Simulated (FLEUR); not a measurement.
# NiO2 (C2/m) in FLEUR: single point with PBE

Aim: the single point of NiO2 with PBE.

Program: FLEUR MaX-R8.1 (later development tree). These are calculated values, not measurements. Logs are shortened: lines on timing, memory, paths and dates and some standing lists are left out, and cuts for length are marked.

### Step 1. Starting point

The structure is monoclinic, space group C2/m (No. 12). Conventional cell: a = 4.875 Å, b = 2.814 Å, c = 4.802 Å, α = 90.00°, β = 109.55°, γ = 90.00°. Ni (site symmetry 2/m) is surrounded by 6 O at 1.92 to 1.95 Å. O (site symmetry m) is surrounded by 3 Ni at 1.92 to 1.95 Å.

### Step 2. Single point, PBE, collinear spin, ferromagnetic start

Contents of inp.xml:

```xml
<?xml version="1.0" encoding="UTF-8" standalone="no"?>
<fleurInput fleurInputVersion="0.39">
   <comment>
      NiO2                                                                                                
   </comment>
   <calculationSetup>
      <cutoffs Kmax="5.3" Gmax="16.4" GmaxXC="16.4" numbands="0"/>
      <scfLoop itmax="60" minDistance="0.00001" maxIterBroyd="15" imix="Anderson" alpha="0.05" precondParam="0.0" spinf="2.0" sdNocoIR="T"/>
      <coreElectrons ctail="T" frcor="F" kcrel="0" coretail_lmax="0"/>
      <xcFunctional name="pbe" relativisticCorrections="F"/>
      <magnetism jspins="2"/>
      <soc l_soc="F" theta="0.0" phi="0.0" spav="F"/>
      <expertModes spex="0" secvar="F"/>
      <geometryOptimization l_f="T" forcealpha="1.0" forcemix="BFGS" epsdisp="0.0005" epsforce="0.0002"/>
      <ldaU l_linMix="F" mixParam="0.05" spinf="1.0"/>
   </calculationSetup>
   <cell>
      <bzIntegration valenceElectrons="30.0" mode="hist" fermiSmearingEnergy="0.00183747">
         <kPointListSelection listName="default-1"/>
         <!-- k-points included here -->
         <xi:include xmlns:xi="http://www.w3.org/2001/XInclude" href="kpts.xml"> </xi:include>
      </bzIntegration>
      <!-- symmetry operations included here -->
      <xi:include xmlns:xi="http://www.w3.org/2001/XInclude" href="sym.xml"> </xi:include>
      <bulkLattice scale="1.0">
         <bravaisMatrix>
            <row-1>    4.6065853739374196    -2.6589391436184298     0.0000000000000000</row-1>
            <row-2>    4.6065853739374196     2.6589391436184298     0.0000000000000000</row-2>
            <row-3>   -3.0373989029786634     0.0000000000000000     8.5515884733891010</row-3>
         </bravaisMatrix>
      </bulkLattice>
   </cell>
   <atomSpecies>
      <species name="Nickel (Ni2.500" element="Ni" atomicNumber="28">
         <mtSphere radius="1.85" gridPoints="631" logIncrement="0.019"/>
         <atomicCutoffs lmax="8" lnonsphr="8"/>
         <electronConfig flipSpins="F">
            <coreConfig>(1s1/2) (2s1/2) (2p1/2) (2p3/2)</coreConfig>
            <valenceConfig>(3s1/2) (3p1/2) (3p3/2) (4s1/2) (3d3/2) (3d5/2)</valenceConfig>
            <stateOccupation state="(3d3/2)" spinUp="2.0" spinDown="1.2"/>
            <stateOccupation state="(3d5/2)" spinUp="3.0" spinDown="1.8"/>
         </electronConfig>
         <energyParameters s="4" p="4" d="3" f="4"/>
         <lo type="SCLO" l="0" n="3" eDeriv="0"/>
         <lo type="SCLO" l="1" n="3" eDeriv="0"/>
         <lo type="SCLO" l="1" n="3" eDeriv="1"/>
         <lo type="SCLO" l="2" n="3" eDeriv="2"/>
         <lo type="SCLO" l="3" n="4" eDeriv="2"/>
      </species>
      <species name="Oxygen (O)" element="O" atomicNumber="8">
         <mtSphere radius="1.41" gridPoints="483" logIncrement="0.022"/>
         <atomicCutoffs lmax="8" lnonsphr="8"/>
         <electronConfig flipSpins="F">
            <coreConfig>(1s1/2)</coreConfig>
            <valenceConfig>(2s1/2) (2p1/2) (2p3/2)</valenceConfig>
            <stateOccupation state="(2p1/2)" spinUp="0.666667" spinDown="0.666667"/>
            <stateOccupation state="(2p3/2)" spinUp="1.333333" spinDown="1.333333"/>
         </electronConfig>
         <energyParameters s="2" p="2" d="3" f="4"/>
         <lo type="SCLO" l="0" n="2" eDeriv="2"/>
         <lo type="SCLO" l="1" n="2" eDeriv="2"/>
         <lo type="SCLO" l="2" n="3" eDeriv="2"/>
      </species>
   </atomSpecies>
   <atomGroups>
      <atomGroup species="Nickel (Ni2.500">
         <relPos label="                   1">.0000000000 .0000000000 .0000000000</relPos>
         <force calculate="T" relaxXYZ="TTT"/>
      </atomGroup>
      <atomGroup species="Oxygen (O)">
         <relPos label="                   2">.2620000000 .2620000000 -.2310000000</relPos>
         <relPos label="                   3">-.2620000000 -.2620000000 .2310000000</relPos>
         <force calculate="T" relaxXYZ="TTT"/>
      </atomGroup>
   </atomGroups>
   <output dos="F" band="F" slice="F">
      <checks vchk="F" cdinf="F"/>
      <bandDOS minEnergy="-.5*Htr" maxEnergy="0.5*Htr" sigma="0.015" storeEVData="T"/>
      <vacuumDOS vacdos="F" integ="F" star="F" nstars="0" locx1="0.0" locy1="0.0" locx2="0.0" locy2="0.0" nstm="0" tworkf="0.0"/>
      <unfoldingBand unfoldBand="F" supercellX="1" supercellY="1" supercellZ="1"/>
      <plotting iplot="0" polar="F">
         <plot TwoD="T" vec1="  1.0  0.0  0.0" vec2="  0.0  1.0  0.0" vec3="  0.0  0.0  1.0" zero="  0.0  0.0  0.0" file="plot"/>
      </plotting>
      <chargeDensitySlicing numkpt="0" minEigenval="0.0" maxEigenval="0.0" nnne="0" pallst="F"/>
      <specialOutput eonly="F"/>
      <moessbauerParams electricFieldGradient="T" isomerShift="T" coreHyperfine="T" valenceHyperfine="T"/>
      <magneticCircularDichroism mcd="F" energyLo="-10.0" energyUp="0.0"/>
   </output>
  <!-- We include the file relax.xml here to enable relaxations (see documentation) -->
  <xi:include xmlns:xi="http://www.w3.org/2001/XInclude" href="relax.xml"> <xi:fallback/> </xi:include>
</fleurInput>
```

Contents of crystal.txt:

```
NiO2
&input cartesian=F /
2.4377000000  -1.4070500000  0.0000000000
2.4377000000  1.4070500000  0.0000000000
-1.6073222799  0.0000000000  4.5253057372
1.8897261246
1.0 1.0 1.0

3
28 0.0000000000  0.0000000000  0.0000000000 : 2.500
8 0.2620000000  0.2620000000  0.7690000000
8 0.7380000000  0.7380000000  0.2310000000

&kpt div1=11 div2=11 div3=6 gamma=T /
```

Potentials or basis: all-electron, FLAPW.

Launch:

```sh
> inpgen -f crystal.txt -profile fastHighL
> # inp.xml edited to the form shown
> fleur_MPI
```

The log of the run:

```text
Welcome to FLEUR        (www.flapw.de)
      MaX-Release 8.1          (www.max-centre.eu)

 ========== k-point set info ==========
 Selected k-point list: default-1
 k-point list type: mesh
 11 x 11 x 6
 Number of k points: 204

 ------------Calculation Setup---------------------------
 Number of MPI-tasks      :            1
 Number of PE/node        :            1
 Number of OMP-threads    :            1
 Most efficient MPI parallelization for:
           1           2           3           4           6          12          17          34          51          68         102         204
 Additional eigenvalue parallelization possible
 Number of basis functions:          647
 Approximate size of matrices (H+S) per k-point:         0.006 GB
 --------------------------------------------------------
 Iteration:     1   Distance:      44.68139691 me/bohr^3
 Iteration:     2   Distance:      35.88801763 me/bohr^3
 Iteration:     3   Distance:      34.96819999 me/bohr^3
 Iteration:     4   Distance:      26.56644613 me/bohr^3
 Iteration:     5   Distance:      16.71644670 me/bohr^3
 Iteration:     6   Distance:      11.68245742 me/bohr^3
 Iteration:     7   Distance:       7.23276763 me/bohr^3
 Iteration:     8   Distance:       5.94161084 me/bohr^3
 Iteration:     9   Distance:       0.89712993 me/bohr^3
 Iteration:    10   Distance:       1.51934361 me/bohr^3
[... 8 lines left out ...]
 Iteration:    19   Distance:       0.00641598 me/bohr^3
 Iteration:    20   Distance:       0.00229877 me/bohr^3
 Iteration:    21   Distance:       0.00211189 me/bohr^3
 Iteration:    22   Distance:       0.00089616 me/bohr^3
 Iteration:    23   Distance:       0.00019110 me/bohr^3
 Iteration:    24   Distance:       0.00025189 me/bohr^3
 Iteration:    25   Distance:       0.00006830 me/bohr^3
 Iteration:    26   Distance:       0.00001526 me/bohr^3
 Iteration:    27   Distance:       0.00001177 me/bohr^3
 Iteration:    28   Distance:       0.00000323 me/bohr^3
 Reset of history

 ********************************************************************
 Run finished successfully
 Stop message:
   Structural relaxation: new displacements generated
 ********************************************************************
```

It took 29 min on 1 thread of AMD EPYC 7R43 (Zen 3), shared host; peak memory 0.15 GiB.

Results:

| Item | Value |
| --- | --- |
| Free energy | -45477.6811 eV |
| Largest force | 1.770 eV/Å |
| Band gap on the k mesh | 0.75 eV, indirect (least direct gap 0.90 eV) |
| Net moment | 0.00 μB per cell |
| Valence electrons inside the program's atomic spheres | Ni 15.81; O 4.42 (radii Ni 1.85, O 1.41 bohr) |

Forces in eV/Å, atoms in the order of the input:
```
Ni   0.000  0.000  0.000
O   -0.216  0.000  1.757
O    0.216  0.000 -1.757
```

Core levels (eV from the Fermi level):
| atom | levels |
| --- | --- |
| 1 Ni | 1s1/2 -8203.8, 2s1/2 -975.0, 2p1/2 -849.6, 2p3/2 -832.1 |
| 2 O | 1s1/2 -506.2 |
| 3 O | 1s1/2 -506.2 |

Caveat: the starting moments collapsed, and a magnetic state may lie lower; an odd mesh through Γ misses points on the zone boundary, where band edges often lie; forces of over 1 eV/Å show positions far from the minimum, so gaps and moduli don't describe the material at rest.
